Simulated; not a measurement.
Crystal: BaBrF.

```
CELL_PARAMETERS angstrom
4.50800 0.00000 0.00000
0.00000 4.50800 0.00000
0.00000 0.00000 7.44100
ATOMIC_POSITIONS crystal
Ba 0.00000 0.50000 0.80890
Ba 0.50000 0.00000 0.19110
Br 0.00000 0.50000 0.35030
Br 0.50000 0.00000 0.64970
F 0.50000 0.50000 0.00000
F 0.00000 0.00000 0.00000
```

Base run:

- Program: an electronic-structure code
- Functional: HSE06
- Potentials or basis: built-in PAW
- Cutoff: 420 eV
- Density cutoff: 1680 eV
- k mesh: 4 × 4 × 4
- Occupations: fixed
- Spin: no spin polarisation

Its results: band gap on the k mesh 6.06 eV, direct; largest force 0.024 eV/Å.

Question: The run is repeated on the same cell with these changes: functional from HSE06 to PBE0; level from hse06 to pbe0. What comes out?

Answer: Band gap on the k mesh 6.79 eV, direct; largest force 0.022 eV/Å.

Caveats: spin-orbit coupling is left out, which moves the levels of the heavy elements; the PAW data sets come from PBE, with cores solved anew for the run's functional, which leaves a small shift of forces and pressure.

Not every run made on this cell is shown here.

Wall time of the runs with 6 atoms in the input: HSE06 band structure, 29 s; PBE0 band structure, 33 s. They ran on one NVIDIA H100 GPU, with 2 threads of AMD EPYC 7R13 (Zen 3). This isn't a like-for-like benchmark. The hosts were shared with other jobs. The program was a development build.
